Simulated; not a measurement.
Crystal: Ti2Cd.

```
Cd Ti
1.0
    -1.43250    1.43250    6.71000
     1.43250   -1.43250    6.71000
     1.43250    1.43250   -6.71000
Cd Ti
1 2
Direct
  0.00000 0.00000 0.00000
  0.67600 0.67600 0.00000
  0.32400 0.32400 0.00000
```

* Program: an electronic-structure code
* Task: single point
* Functional: PBE
* Potentials or basis: built-in PAW
* Cutoff: 420 eV (not typed: the program's choice for these potentials)
* k mesh: 13 × 13 × 13
* Occupations: fermi-dirac, width 0.05 eV
* Spin: no spin polarisation

On this cell: pressure 0.3 GPa; largest force 0.190 eV/Å; band gap on the k mesh none (metal or under the smearing width).

The same run follows on a disturbed copy (atoms moved at random, drawn with an rms of 0.05 Å):

```xyz
3
Lattice="-1.4325 1.4325 6.7100 1.4325 -1.4325 6.7100 1.4325 1.4325 -6.7100" Properties=species:S:1:pos:R:3 pbc="T T T"
Cd    0.0058    0.0656    0.0081
Ti   -0.0547    0.0100    9.0664
Ti    0.0141   -0.0236    4.3250
```

Question: What does the disturbed cell give?

Answer: The energy (extrapolated to zero smearing) moves by +5.0 meV/atom; pressure 0.6 GPa; largest force 0.299 eV/Å; band gap on the k mesh none (metal or under the smearing width).

Forces in eV/Å, atoms in the order of the input:
```
Cd  -0.058 -0.148 -0.113
Ti   0.264 -0.036  0.135
Ti  -0.206  0.184 -0.022
```

Stress tensor (GPa, compression positive):
```
 0.51 -0.03 -0.41
-0.03  0.42  0.26
-0.41  0.26  0.71
```

Run times: of two timed runs behind this (PBE single point; inputs of 3 atoms), the shorter took 9.3 s of wall time and the longer 45 s, on 2 threads of Intel Xeon at 2.7 GHz. Launch command: `dft run input.yaml --threads 2 --pin off --max-ram 5120MiB --backend cpu --events-out ev --progress --plain --runs-dir out`. The hosts were shared, and the program was a development build.
